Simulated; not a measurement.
## Band structure of HRh

```yaml
crystal:
  lattice:
    - [0.00000, 2.01248, 2.01248]
    - [2.01248, 0.00000, 2.01248]
    - [2.01248, 2.01248, 0.00000]
  atoms:
    - { symbol: H, position: [0.50000, 0.50000, 0.50000] }
    - { symbol: Rh, position: [0.00000, 0.00000, 0.00000] }
```

Atom numbers follow the list: H1, Rh2.

Structure from Materials Project entry mp-24722 (possibly hypothetical), not relaxed further.

The calculation used DFT, LDA, all-electron LAPW, scalar-relativistic.

Settings: a Γ-centred 17×17×17 k mesh, Fermi–Dirac smearing of 0.03 eV, basis error target 1 meV/atom, spin-polarised from start moments Rh2 -1 μB (the moments died away, and the run ended non-magnetic).

Points in fractions of the reciprocal vectors of this cell: Γ (0, 0, 0), X (0.5, 0, 0.5), U (0.625, 0.25, 0.625), K (0.375, 0.375, 0.75), L (0.5, 0.5, 0.5), W (0.5, 0.25, 0.75). The path joins them by straight lines in the order Γ–X–U–K–Γ–L–W–X; legs that retrace an earlier one aren't tabulated. Energies are in eV from the Fermi level.

(1) Metal or insulator at this level of theory?

(2) Tabulate bands 11 to 17, counted from the lowest band of the run, along the path.

Results:

(1) No gap opens: metallic or semimetallic.

(2) 
```tsv
k (1/Å)	point	band 11	band 12	band 13	band 14	band 15	band 16	band 17
0.00	Γ	-2.87	-2.87	-2.87	-1.33	-1.33	11.59	14.86
0.22		-3.01	-2.76	-2.76	-1.52	-1.28	10.69	15.16
0.45		-3.40	-2.44	-2.44	-2.00	-1.12	9.48	15.95
0.67		-3.91	-2.46	-1.92	-1.92	-0.88	8.76	15.21
0.89		-4.42	-2.36	-1.23	-1.23	-0.61	8.40	13.50
1.12		-4.85	-1.31	-0.47	-0.47	-0.35	7.90	11.74
1.34		-5.13	-0.17	0.18	0.18	0.36	6.79	10.40
1.56	X	-5.22	-0.10	0.45	0.45	1.42	5.88	9.89
1.64		-5.20	-0.13	0.20	0.44	1.70	5.85	9.67
1.72		-5.16	-0.24	-0.23	0.41	2.23	5.76	9.15
1.80		-5.08	-0.71	-0.38	0.36	2.83	5.58	8.54
1.88		-4.98	-1.15	-0.57	0.29	3.47	5.31	7.99
1.96		-4.87	-1.57	-0.78	0.20	4.14	4.93	7.55
2.03		-4.75	-1.95	-1.01	0.09	4.45	4.83	7.23
2.11	U	-4.64	-2.30	-1.24	-0.04	3.93	5.54	7.02
2.25		-4.54	-2.57	-1.41	-0.03	3.70	5.87	7.12
2.39		-4.33	-2.99	-1.61	0.04	3.58	6.02	7.62
2.52		-4.07	-3.38	-1.74	0.10	3.53	6.04	8.22
2.66		-4.07	-3.38	-1.74	0.10	3.53	6.04	8.22
2.80		-4.33	-2.99	-1.61	0.04	3.58	6.02	7.62
2.93		-4.54	-2.57	-1.41	-0.03	3.70	5.87	7.12
3.07	K	-4.64	-2.30	-1.24	-0.04	3.93	5.54	7.02
3.31		-4.46	-3.12	-1.85	-0.50	2.49	6.78	7.76
3.54		-4.33	-3.60	-2.22	-1.04	1.42	6.87	10.05
3.78		-3.75	-3.74	-2.31	-1.60	0.45	7.14	12.32
4.02		-3.60	-3.04	-2.14	-2.11	-0.48	7.74	14.32
4.25		-3.30	-2.68	-2.52	-1.80	-1.14	8.90	15.48
4.49		-3.00	-2.78	-2.76	-1.47	-1.33	10.53	15.17
4.72	Γ	-2.87	-2.87	-2.87	-1.33	-1.33	11.59	14.86
4.92		-2.95	-2.81	-2.81	-1.38	-1.38	10.81	15.08
5.11		-3.18	-2.67	-2.67	-1.45	-1.45	9.34	15.48
5.30		-3.50	-2.64	-2.64	-1.34	-1.34	7.93	15.19
5.50		-3.89	-2.79	-2.79	-0.97	-0.97	6.85	13.68
5.69		-4.34	-3.00	-3.00	-0.50	-0.50	6.17	11.81
5.88		-4.87	-3.15	-3.15	-0.13	-0.13	5.91	10.30
6.08	L	-5.38	-3.21	-3.21	0.02	0.02	5.89	9.69
6.23		-5.60	-3.13	-3.10	0.00	0.13	5.86	9.79
6.39		-5.44	-2.98	-2.89	-0.04	0.52	5.81	9.99
6.55		-5.03	-3.04	-2.52	-0.09	1.23	5.75	9.97
6.71		-4.56	-3.22	-2.09	-0.10	2.17	5.77	9.49
6.87		-4.11	-3.42	-1.79	0.05	3.25	5.96	8.60
7.02		-3.76	-3.57	-1.72	0.31	4.33	6.42	7.56
7.18	W	-3.62	-3.62	-1.74	0.45	4.95	6.94	6.94
7.29		-4.04	-3.14	-1.64	0.45	4.99	6.13	7.69
7.40		-4.40	-2.60	-1.38	0.45	5.09	5.28	8.25
7.51		-4.69	-2.01	-1.02	0.45	4.41	5.25	8.45
7.63		-4.92	-1.36	-0.66	0.45	3.54	5.46	8.75
7.74		-5.09	-0.68	-0.36	0.45	2.69	5.67	9.18
7.85		-5.19	-0.17	0.01	0.45	1.90	5.82	9.65
7.96	X	-5.22	-0.10	0.45	0.45	1.42	5.88	9.89
```

The run behind this (2 atoms in its input) took 51 s of wall time on one thread of Arm Neoverse V1. Command: `dft run input.yaml --threads 1 --pin off --max-ram 3072MiB --backend cpu --events-out ev --progress --plain --runs-dir out`. The host was shared, and the program was a development build.
